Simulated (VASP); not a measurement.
A run of VASP 6.6.1 is set up as follows.

File INCAR:

```
SYSTEM = H4C
PREC = Accurate
ENCUT = 520
EDIFF = 1E-7
ISMEAR = 0
SIGMA = 0.05
LREAL = .FALSE.
LASPH = .TRUE.
NELM = 100
ALGO = Normal
ISIF = 2
LWAVE = .FALSE.
LCHARG = .FALSE.
NBANDS = 12
```

The input KPOINTS:

```
Automatic mesh
0
G
  6 6 6
  0 0 0
```

POSCAR

```
H4C
1.0
   -2.4789246809      2.4789246809      2.4789246809
    2.4789246809     -2.4789246809      2.4789246809
    2.4789246809      2.4789246809     -2.4789246809
H C
4 1
Direct
    0.0000000000      0.0000000000      0.7463128700
    0.7463128700      0.0000000000      0.0000000000
    0.0000000000      0.7463128700      0.0000000000
    0.2536871300      0.2536871300      0.2536871300
   -0.0855742153     -0.0855742153     -0.1711484306
```

Potentials or basis: VASP PAW LDA potentials, release 64 (H, C).

The run is started by

```bash
$ cat potpaw_LDA.64/H/POTCAR potpaw_LDA.64/C/POTCAR > POTCAR
$ mpirun -np 1 vasp_std > vasp.out
```

(1) Estimate the largest force.

(2) What does it give for the band gap on the k mesh?

(3) Predict the pressure.

Results:

(1) 56.993 eV/Å.

(2) 3.01 eV, direct.

(3) 18.3 GPa.

Caveat: so large a pressure means that the cell lies far from this level's equilibrium, or that cutoff or potentials fall short; forces of over 1 eV/Å show positions far from the minimum, so gaps and moduli don't describe the material at rest.

The LDA single point behind this (5 atoms in its input) needed 14 s (wall time) on one MPI rank of Intel Xeon 6975P-C (Granite Rapids). The host was shared with other jobs.
